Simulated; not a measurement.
⁵³Cr NMR of the central transition in MgCrO4

Cell: a measured structure from the Crystallography Open Database (COD), its atoms then relaxed with PBE in this cell.

Space group Cmcm (No. 63); a = 5.4970, b = 8.3680, c = 6.1470 Å.

```
site  Wyckoff  site symmetry       x       y       z
  Mg       4a          2/m..  0.0000  0.0000  0.0000
  Cr       4c            m2m  0.5000  0.8600  0.2500
  O5       8f            m..  0.5000  0.7482  0.0359
  O9       8g            ..m  0.2488  0.9758  0.2500
```

One atom of each set is listed; the run and its k-mesh use a cell of 12 atoms with edges of 5.01, 5.01, 6.15 Å.

Computed with an electronic-structure code: DFT, PBE, plane waves and PAW, scalar-relativistic, 420 eV cutoff, Γ-centred 4×4×3 k-points, Fermi–Dirac smearing 0.02 eV.

⁵³Cr has I = 3/2 and Q = -150.0 mb (Pyykkö 2018); at 35.2 T its Larmor frequency is ν₀ = 84.9 MHz. Only the quadrupole interaction is simulated: positions count from each site's isotropic chemical shift, and shift anisotropy, dipolar and J coupling are left out.

Simulated pattern of one Cr site (static powder, Gaussian broadening 1 kHz):

```
offset (kHz)  height
      -20.42       0
      -19.40       3
      -18.38      27
      -17.36      39
      -16.34      40
      -15.32      42
      -14.30      44
      -13.28      46
      -12.26      48
      -11.24      50
      -10.22      53
       -9.20      57
       -8.18      61
       -7.16      67
       -6.14      77
       -5.12      96
       -4.10     100
       -3.08      84
       -2.06      78
       -1.04      76
       -0.03      76
        0.99      72
        2.01      72
        3.03      96
        4.05      93
        5.07      51
        6.09      42
        7.11      38
        8.13      36
        9.15      24
       10.17       3
       11.19       0
```

Task: Which |C_Q| and η does the pattern imply?

Result: The pattern spans 28.1 kHz before broadening and its centre of gravity is at -3.92 kHz, which fixes P_Q; the places of the horns and steps fix η. That gives P_Q = 3.65 MHz, |C_Q| = 3.44 MHz and η = 0.61. The sign of C_Q can't be read from the pattern.

At this cell the principal stresses reach 6 GPa in size with PBE, which can matter for small gradients.

Timing: the run behind this (12 atoms in its input) took 16 s of wall time on one thread of Intel Xeon 6975P-C (Granite Rapids), with a peak memory of 0.52 GiB. Command: `dft run input.yaml --threads 1 --pin off --max-ram 3072MiB --backend cpu --events-out ev --progress --plain --runs-dir out`. The host was shared, so the time is rough. The program was a development build.
